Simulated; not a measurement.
BaF$_{2}$: deformation potentials from a series

```xyz
3
Lattice="0.0000 3.1000 3.1000 3.1000 0.0000 3.1000 3.1000 3.1000 0.0000" Properties=species:S:1:pos:R:3 pbc="T T T"
Ba    0.0000    0.0000    0.0000
F     1.5500    1.5500    1.5500
F     4.6501    4.6501    4.6501
```

Atom numbers follow the list: Ba1, F2, F3.

The cell comes from COD entry 9009004, which wasn't checked; take it as a given geometry.

Spin–orbit coupling is left out, though it moves levels of the heavy atoms by tenths of an eV or more.

The calculation used DFT, LDA, all-electron LAPW, scalar-relativistic.

Sampling and basis: a Γ-centred 8×8×8 k mesh, Fermi–Dirac smearing of 0.01 eV, basis error target 1 meV/atom, no spin polarisation.

The strain is applied along the Cartesian axes of the cell as listed (the other components stay zero). Fractional coordinates are held (clamped ions).

The valence-band top of this crystal doesn't lie at Γ but 0.11 eV above the top filled level there.

Only quantities that a quadratic follows smoothly over the whole series are listed; rougher ones are left out.

```tsv
εzz	direct gap at Γ, from the mean of the top three filled levels (eV)	singlet less doublet of the top filled triplet at Γ (eV)
-0.0200	6.641	0.063
-0.0100	6.597	0.031
0.0000	6.550	0.000
0.0200	6.450	-0.059
```

(1) Fit the series and give the slopes at zero strain.

(2) One run, at εzz = 0.0100, is withheld. Predict its row.

Results:

(1) Least-squares fits y = p0 + p1 x + p2 x² to the rows give direct gap at Γ, from the mean of the top three filled levels (eV): p1 = -4.78, p2 = -12; singlet less doublet of the top filled triplet at Γ (eV): p1 = -3.05, p2 = 5. Without spin–orbit coupling the singlet lies 3b(εzz − εxx) above the doublet in the usual convention, so the shear deformation potential is b = -1.02 eV.

(2) The fits give 6.501, -0.030; the run gave 6.501, -0.030.

Timing: 5 timed runs behind this (inputs of 3 atoms) needed 25 to 26 s of wall time each (median 25 s), on one thread of Arm Neoverse V1. Launch command: `dft run input.yaml --threads 1 --pin off --max-ram 4096MiB --backend cpu --events-out ev --progress --plain --runs-dir out`. The hosts were shared, and the program was a development build.
